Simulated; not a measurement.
**MnFe: computed properties**

Computed with an electronic-structure code, DFT r2SCAN, scalar-relativistic, plane waves, PAW.

Settings: cutoff 500 eV, Γ-centred mesh 16×16×12 on the computed 2-atom cell, Gaussian smearing of 0.10 eV; collinear spin from starting moments -2.81 2.77 μB.

The structure is relaxed at this level of theory with its symmetry kept. Whether it is the stable form of this composition wasn't checked.

It takes space group P4/mmm (No. 123, tetragonal). Conventional cell: a = 2.502 Å, b = 2.502 Å, c = 3.754 Å, α = 90.00°, β = 90.00°, γ = 90.00°. Mn (site symmetry 4/mmm) has 4 Mn at 2.50 Å and 8 Fe at 2.58 Å as nearest neighbours. Fe (site symmetry 4/mmm) has 4 Fe at 2.50 Å and 8 Mn at 2.58 Å as nearest neighbours.

- Volume per atom: 11.75 Å³
- Formation energy from the elements' standard states (uncorrected): +0.172 eV/atom
- Generalised Kohn–Sham band gap: none (metal)
- Density of states at the Fermi level: 1.44 states/eV per cell
- Löwdin character within 0.5 eV of the Fermi level: Mn 3d 51 %, Fe 3d 41 %, unprojected 5 %
- Bader charges (e): Mn (1 in the cell) 0.13, Fe (1 in the cell) -0.13
- Total moment: -0.16 μB per cell
- Site moments (μB; atoms counted from 1 over the whole cell): Mn (atom 1) -2.55, Fe (atom 2) 2.52

The state reached may not be the lowest one.

Only this magnetic start was tried.

Cost: 1 run of about 1.8 core-minutes, on Arm Neoverse V1 (shared hosts).